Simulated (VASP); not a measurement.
# AlH3 (R-3c) in VASP: notebook

The runs below take AlH3 through relaxation of cell and atoms, with PBEsol, LDA.

Everything below comes from runs of VASP 6.6.1. Logs are shortened: lines on timing, memory, paths and dates and some standing lists are left out, and cuts for length are marked.

## 1. The crystal as given

Symmetry: R-3c, No. 167, trigonal system. Conventional cell: a = 4.407 Å, b = 4.407 Å, c = 11.711 Å, α = 90.00°, β = 90.00°, γ = 120.00°. Al (site symmetry -3) has 6 H at 1.71 Å as nearest neighbours. H (site symmetry 2) has 2 Al at 1.71 Å as nearest neighbours.

The cell comes from a database or a generator and needn't be the stable form of this composition.

## 2. Relaxation of cell and atoms, PBEsol

File INCAR:

```
ALGO = Normal ; EDIFF = 1E-7
EDIFFG = -0.005 ; ENCUT = 600
GGA = PS ; IBRION = 2
ISIF = 3 ; ISMEAR = 0
LASPH = True ; LCHARG = False
LREAL = False ; LWAVE = False
NELM = 80 ; NSW = 90
PREC = Accurate ; SIGMA = 0.02
```

File KPOINTS:

```
k-points
0
Gamma
  9 9 9
```

File POSCAR:

```
AlH3
1.0
    2.2037023700      1.2723081500      3.9035311400
   -2.2037023700      1.2723081500      3.9035311400
    0.0000000000     -2.5446163100      3.9035311400
Al H
2 6
Direct
    0.5000000000      0.5000000000      0.5000000000
    0.0000000000      0.0000000000      0.0000000000
    0.3826197700      0.7500000000      0.1173802300
    0.7500000000      0.1173802300      0.3826197700
    0.8826197700      0.6173802300      0.2500000000
    0.2500000000      0.8826197700      0.6173802300
    0.6173802300      0.2500000000      0.8826197700
    0.1173802300      0.3826197700      0.7500000000
```

Potentials or basis: VASP PAW PBE potentials, release 64 (Al, H).

Started as:

```sh
$ cat potpaw_PBE.64/Al/POTCAR potpaw_PBE.64/H/POTCAR > POTCAR
$ mpirun -np 1 vasp_std > vasp.out
```

OUTCAR:

```text
EDIFF = 1E-7
   EDIFFG = -0.005
   ENCUT = 600
   GGA = PS
   IBRION = 2
   ISIF = 3
   ISMEAR = 0
   LASPH = True
   LREAL = False
   NELM = 80
   NSW = 90
   PREC = Accurate

 ion  position               nearest neighbor table
   1  0.500  0.500  0.500-   5 1.71   8 1.71   7 1.71   3 1.71   4 1.71   6 1.71   2 3.21   2 3.21
                             2 3.21   2 3.21   2 3.21   2 3.21
   2  0.000  0.000  0.000-   5 1.71   8 1.71   6 1.71   4 1.71   7 1.71   3 1.71   1 3.21   1 3.21
                             1 3.21   1 3.21   1 3.21   1 3.21
   3  0.383  0.750  0.117-   1 1.71   2 1.71
   4  0.750  0.117  0.383-   2 1.71   1 1.71
   5  0.883  0.617  0.250-   1 1.71   2 1.71
   6  0.250  0.883  0.617-   2 1.71   1 1.71
   7  0.617  0.250  0.883-   1 1.71   2 1.71
   8  0.117  0.383  0.750-   1 1.71   2 1.71

  LATTYP: Found a trigonal (rhomboedric) cell.
 ALAT       =     4.6596810540
 COS(alpha) =     0.5526746701

  Lattice vectors:

 A1 = (   2.2037023700,   1.2723081500,   3.9035311400)
 A2 = (  -2.2037023700,   1.2723081500,   3.9035311400)
 A3 = (   0.0000000000,  -2.5446163100,   3.9035311400)

Analysis of symmetry for initial positions (statically):
=====================================================================
 Subroutine PRICEL returns:
 Original cell was already a primitive cell.

 Routine SETGRP: Setting up the symmetry group for a
 trigonal (rhombohedral) supercell.

 Subroutine GETGRP returns: Found 12 space group operations
 (whereof  6 operations were pure point group operations)
 out of a pool of 12 trial point group operations.

The static configuration has the point symmetry S_6 .
 The point group associated with its full space group is D_3d.

Analysis of symmetry for dynamics (positions and initial velocities):
=====================================================================
 Subroutine PRICEL returns:
 Original cell was already a primitive cell.

 Routine SETGRP: Setting up the symmetry group for a
 trigonal (rhombohedral) supercell.

 Subroutine GETGRP returns: Found 12 space group operations
 (whereof  6 operations were pure point group operations)
 out of a pool of 12 trial point group operations.

The dynamic configuration has the point symmetry S_6 .
 The point group associated with its full space group is D_3d.

 Subroutine INISYM returns: Found 12 space group operations
 (whereof  6 operations are pure point group operations),
 and found     1 'primitive' translations

----------------------------------------------------------------------------------------

                                     Primitive cell

  volume of cell :      65.6681

  direct lattice vectors                    reciprocal lattice vectors
     2.203702370  1.272308150  3.903531140     0.226890894  0.130995519  0.085392769
    -2.203702370  1.272308150  3.903531140    -0.226890894  0.130995519  0.085392769
     0.000000000 -2.544616310  3.903531140     0.000000000 -0.261991038  0.085392769

  length of vectors
     4.659681054  4.659681054  4.659681054     0.275556217  0.275556217  0.275556217

  position of ions in fractional coordinates (direct lattice)
     0.500000000  0.500000000  0.500000000
     0.000000000  0.000000000  0.000000000
     0.382619770  0.750000000  0.117380230
     0.750000000  0.117380230  0.382619770
     0.882619770  0.617380230  0.250000000
     0.250000000  0.882619770  0.617380230
     0.617380230  0.250000000  0.882619770
     0.117380230  0.382619770  0.750000000

  ion indices of the primitive-cell ions
   primitive index   ion index
                 1           1
                 2           2
                 3           3
                 4           4
                 5           5
                 6           6
                 7           7
                 8           8

----------------------------------------------------------------------------------------

 KPOINTS: k-points

Automatic generation of k-mesh.
 Grid dimensions read from file:
 generate k-points for:    9    9    9

 Generating k-lattice:

  Cartesian coordinates                     Fractional coordinates (reciprocal lattice)
     0.025210099  0.014555058  0.009488085     0.111111111  0.000000000  0.000000000
    -0.025210099  0.014555058  0.009488085     0.000000000  0.111111111  0.000000000
     0.000000000 -0.029110115  0.009488085    -0.000000000 -0.000000000  0.111111111

  Length of vectors
     0.030617357  0.030617357  0.030617357

  Shift w.r.t. Gamma in fractional coordinates (k-lattice)
     0.000000000  0.000000000  0.000000000

 Subroutine IBZKPT returns following result:
 ===========================================

 Found     85 irreducible k-points:

 Following reciprocal coordinates:
            Coordinates               Weight
  0.000000  0.000000  0.000000      1.000000
  0.111111  0.000000  0.000000      6.000000
  0.222222  0.000000  0.000000      6.000000
  0.333333  0.000000  0.000000      6.000000
  0.444444  0.000000  0.000000      6.000000
  0.111111  0.111111  0.000000      6.000000
[... 16 lines left out ...]
 -0.333333  0.333333  0.000000      6.000000
  0.444444  0.444444  0.000000      6.000000
 [... further k-points ...]
   k-points           NKPTS =     85   k-points in BZ     NKDIM =     85   number of bands    NBANDS=     11
   number of dos      NEDOS =    301   number of ions     NIONS =      8
   total plane-waves  NPLWV =  64000
   dimension x,y,z NGX =    40 NGY =   40 NGZ =   40
   dimension x,y,z NGXF=    80 NGYF=   80 NGZF=   80
   ions per type =               2   6
   NGX,Y,Z   is equivalent  to a cutoff of  14.27, 14.27, 14.27 a.u.
   NGXF,Y,Z  is equivalent  to a cutoff of  28.54, 28.54, 28.54 a.u.
 SYSTEM =  unknown system
   PREC   = accura    normal or accurate (medium, high low for compatibility)
   ISTART =      0    job   : 0-new  1-cont  2-samecut
   ICHARG =      2    charge: 1-file 2-atom 10-const
   ISPIN  =      1    spin polarized calculation?
   LNONCOLLINEAR =      F non collinear calculations
   LSORBIT =      F    spin-orbit coupling
   LASPH  =      T    aspherical Exc in radial PAW
   ENCUT  =  600.0 eV  44.10 Ry    6.64 a.u.   9.31  9.31  9.31*2*pi/ulx,y,z
   NELM   =     80;   NELMIN=  2; NELMDL= -5     # of ELM steps
   EDIFF  = 0.1E-06   stopping-criterion for ELM
   LREAL  =      F    real-space projection
   EDIFFG = -.5E-02   stopping-criterion for IOM
   NSW    =     90    number of steps for IOM
   IBRION =      2    ionic relax: 0-MD 1-quasi-New 2-CG
   NFREE  =      1    steps in history (QN), initial steepest desc. (CG)
   ISIF   =      3    stress and relaxation
   ISYM   =      2    0-nonsym 1-usesym 2-fastsym
   POTIM  = 0.5000    time-step for ionic-motion
   TEBEG  =    0.0;   TEEND  =   0.0 temperature during run
   PSTRESS=    0.0 pullay stress
   NELECT =      12.0000    total number of electrons
   NUPDOWN=      -1.0000    fix difference up-down
   EMIN   =  10.00;   EMAX   =-10.00  energy-range for DOS
   EFERMI =   0.00;   METHOD = LEGACY
   ISMEAR =     0;   SIGMA  =   0.02  broadening in eV -4-tet -1-fermi 0-gaus
   EFERMI_NEDOS =   21; number of points for ismear=-14 and -15
   IALGO  =     38    algorithm
   IMIX   =      4    mixing-type and parameters
     AMIX     =   0.40;   BMIX     =  1.00
     AMIX_MAG =   1.60;   BMIX_MAG =  1.00
  volume/ion in A,a.u.               =       8.21        55.39
  Fermi-wavevector in a.u.,A,eV,Ry     =   0.929003  1.755561 11.742466  0.863047
  Thomas-Fermi vector in A             =   2.055240
   LORBIT       =      0    0 simple, 1 ext, 2 COOP (PROOUT), +10 PAW based schemes
   GGA     = PS    functional components
   LHFCALC =     F    Hartree Fock is set to
   AEXX    =    0.0000 exact exchange contribution
   IVDW    =     0    specifies the selected vdW correction
   LEPSILON=     F    determine dielectric tensor
   LRPA    =     F    only Hartree local field effects (RPA)
 conjugate gradient relaxation of ions
 non-spin polarized calculation
 Gauss-broadening in eV      SIGMA  =   0.02
  energy-cutoff  :      600.00
  volume of cell :       65.67
 maximum number of plane-waves:      2212
 NGX is ok and might be reduce to    40
   NGX = 19   NGY = 19   NGZ = 19

--------------------------------------- Ionic step        1  -------------------------------------------

 number of electron      11.9999999 magnetization

 Free energy of the ion-electron system (eV)
  ---------------------------------------------------
  ext. energy  EPLUGINS =         0.00000000
  ---------------------------------------------------
  free energy    TOTEN  =       -27.96399950 eV

  energy without entropy =      -27.96399950  energy(sigma->0) =      -27.96399950

------------------------ aborting loop because EDIFF is reached ----------------------------------------

  FORCE on cell =-STRESS in cart. coord.  units (eV):
  Direction    XX          YY          ZZ          XY          YZ          ZX
  --------------------------------------------------------------------------------------
  -------------------------------------------------------------------------------------
  Total        0.6075080      0.6075080      0.5697660     -0.0000000     -0.0000000     -0.0000000
  in kB       14.8220556     14.8220556     13.9012217     -0.0000000     -0.0000000     -0.0000000
  external PRESSURE =      14.5151109 kB  Pullay stress =       0.0000000 kB
[... 107 lines left out ...]
  FREE ENERGIE OF THE ION-ELECTRON SYSTEM (eV)
  ---------------------------------------------------
  free  energy   TOTEN  =       -27.9738220786 eV

  energy  without entropy=      -27.9738220786  energy(sigma->0) =      -27.97382208

 E-fermi :   1.1260     XC(G=0):  -9.0689

 val. band max:        1.0377820715   @ k =   0.4444   0.3333   0.1111
 cond. band min:       3.3035126984   @ k =   0.0000   0.0000   0.0000
 fundamental gap:      2.2657306269
 Fermi energy:         1.1259855402

 k-point     1 :       0.0000    0.0000    0.0000
  band No.  band energies     occupation
      1      -7.7913      2.00000
      2      -1.3011      2.00000
      3      -0.6222      2.00000
      4      -0.6222      2.00000
      5       0.9546      2.00000
      6       0.9546      2.00000
      7       3.3035      0.00000
      8       6.7451      0.00000
      9       6.8007      0.00000
     10       6.8007      0.00000
     11       7.9667      0.00000
[... 310 lines left out ...]
  band No.  band energies     occupation
      1      -5.5332      2.00000
      2      -3.3456      2.00000
      3      -2.5219      2.00000
      4      -2.0825      2.00000
      5      -1.9939      2.00000
      6       0.8972      2.00000
      7       6.4878      0.00000
      8       8.1254      0.00000
      9       8.7987      0.00000
     10       8.8617      0.00000
     11      10.6201      0.00000

 [... further k-points ...]

[... ionic steps 4 to 9 ...]

--------------------------------------- Ionic step       10  -------------------------------------------

 number of electron      11.9999999 magnetization

------------------------ aborting loop because EDIFF is reached ----------------------------------------
[... 79 lines left out ...]
--------------------------------------- Ionic step       12  -------------------------------------------

 number of electron      11.9999999 magnetization

 Free energy of the ion-electron system (eV)
  ---------------------------------------------------
  ext. energy  EPLUGINS =         0.00000000
  ---------------------------------------------------
  free energy    TOTEN  =       -27.99202414 eV

  energy without entropy =      -27.99202414  energy(sigma->0) =      -27.99202414

 E-fermi :   1.4495     XC(G=0):  -9.2431

 val. band max:        1.3260201943   @ k =   0.4444   0.2222   0.1111
 cond. band min:       3.7171737876   @ k =   0.0000   0.0000   0.0000
 fundamental gap:      2.3911535933
 Fermi energy:         1.4494996648

 k-point     1 :       0.0000    0.0000    0.0000
  band No.  band energies     occupation
      1      -7.7024      2.00000
      2      -1.1131      2.00000
      3      -0.1467      2.00000
      4      -0.1467      2.00000
      5       1.1994      2.00000
      6       1.1994      2.00000
      7       3.7172      0.00000
      8       6.9812      0.00000
      9       7.0428      0.00000
     10       7.0428      0.00000
     11       8.3489      0.00000
[... 357 lines left out ...]
  FREE ENERGIE OF THE ION-ELECTRON SYSTEM (eV)
  ---------------------------------------------------
  free  energy   TOTEN  =       -27.9920241355 eV

  energy  without entropy=      -27.9920241355  energy(sigma->0) =      -27.99202414

 reached required accuracy - stopping structural energy minimisation
```

Wall time 5.3 min (1 thread of Intel Xeon 6975P-C (Granite Rapids), shared host); peak memory 0.28 GiB.

What came out:

| Item | Value |
| --- | --- |
| Free energy | -27.9920 eV |
| Relaxed volume | 8.01 Å³/atom |
| Relaxed cell | a = 4.656 Å, b = 4.656 Å, c = 4.656 Å, α = 55.57°, β = 55.57°, γ = 55.57° |
| Space group after relaxing (to 0.05 Å) | R-3c (No. 167) |
| Energy gained by relaxing | 3.5 meV/atom |
| Ionic steps | 12 |
| Pressure after relaxing | 0.0 GPa |
| Band gap on the k mesh | 2.39 eV, indirect (least direct gap 2.52 eV) |

The path:
| step | energy change (eV) | largest force (eV/Å) | pressure (GPa) | volume (Å³) |
| --- | --- | --- | --- | --- |
| 1 | 0.0000 | 0.1247 | 1.45 | 65.67 |
| 2 | -0.0079 | 0.0848 | 0.40 | 66.38 |
| 3 | -0.0098 | 0.0534 | -0.41 | 66.95 |
| 4 | -0.0114 | 0.0510 | -0.39 | 66.81 |
| 5 | -0.0156 | 0.0434 | -0.33 | 66.38 |
| 6 | -0.0221 | 0.0262 | -0.21 | 65.54 |
| 7 | -0.0256 | 0.0170 | 0.04 | 63.88 |
| 8 | -0.0260 | 0.0040 | -0.03 | 64.32 |
| 9 | -0.0280 | 0.0051 | 0.14 | 63.94 |
| 10 | -0.0280 | 0.0047 | 0.13 | 63.96 |
| 11 | -0.0278 | 0.0100 | -0.28 | 64.24 |
| 12 | -0.0280 | 0.0002 | 0.00 | 64.04 |

Final structure:
```yaml
crystal:
  lattice:
    - [2.17054, 1.25316, 3.92406]
    - [-2.17054, 1.25316, 3.92406]
    - [0.00000, -2.50633, 3.92406]
  atoms:
    - { symbol: Al, position: [0.50000, 0.50000, 0.50000] }
    - { symbol: Al, position: [0.00000, 0.00000, 0.00000] }
    - { symbol: H, position: [0.40309, 0.75000, 0.09691] }
    - { symbol: H, position: [0.75000, 0.09691, 0.40309] }
    - { symbol: H, position: [0.90309, 0.59691, 0.25000] }
    - { symbol: H, position: [0.25000, 0.90309, 0.59691] }
    - { symbol: H, position: [0.59691, 0.25000, 0.90309] }
    - { symbol: H, position: [0.09691, 0.40309, 0.75000] }
```

Levels at points of the mesh, in eV from the valence-band top:
```
           k point  band 2  band 3  band 4  band 5  band 6  band 7  band 8  band 9  band 10  band 11
(0.00, 0.00, 0.00)   -2.44   -1.47   -1.47   -0.13   -0.13    2.39    5.66    5.72     5.72     7.02
```

Caveat: the PAW data sets were made with another functional, which shifts forces and pressure a little; an odd mesh through Γ misses points on the zone boundary, where band edges often lie.

[end of part 1 of 2]
